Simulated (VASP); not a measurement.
Here is a VASP 6.6.1 calculation.

INCAR

```
PREC = Accurate ; ENCUT = 520
EDIFF = 1E-6 ; ISMEAR = 0
SIGMA = 0.15 ; LREAL = F
LASPH = T ; NELM = 80
ALGO = Normal ; ISIF = 2
LWAVE = F ; LCHARG = F
GGA = PE ; IVDW = 12
NBANDS = 8
```

KPOINTS

```
Automatic mesh
0
Gamma
  22 22 22
```

Contents of POSCAR:

```
Si
1.0
    0.0000000000      1.8152890139      1.9586013044
    1.8152890139      0.0000000000      1.9586013044
    1.8152890139      1.8152890139      0.0000000000
Si
1
Direct
    0.0000000000      0.0000000000      0.0000000000
```

Potentials or basis: VASP PAW PBE potentials, release 64 (Si).

The run is started by

```sh
$ cat potpaw_PBE.64/Si/POTCAR > POTCAR
$ mpirun -np 1 vasp_std > vasp.out
```

(1) What does it give for the band gap on the k mesh?

(2) Predict the pressure.

(3) Predict the dispersion energy per atom.

## Answers

(1) zero (band 2 reaches 23.49 eV, above the bottom of band 3 at 7.59 eV).

(2) 6.3 GPa.

(3) -0.482 eV.

Caveat: the cell differs from its parent crystal (strain -0.050 along x and y, +0.025 along z); pairwise dispersion overbinds metals, which lowers pressure and volume.

Cost: the PBE+D3(BJ) single point behind this took 22 s of wall time on one MPI rank of Intel Xeon 6975P-C (Granite Rapids). The host was shared with other jobs, which can slow a run.
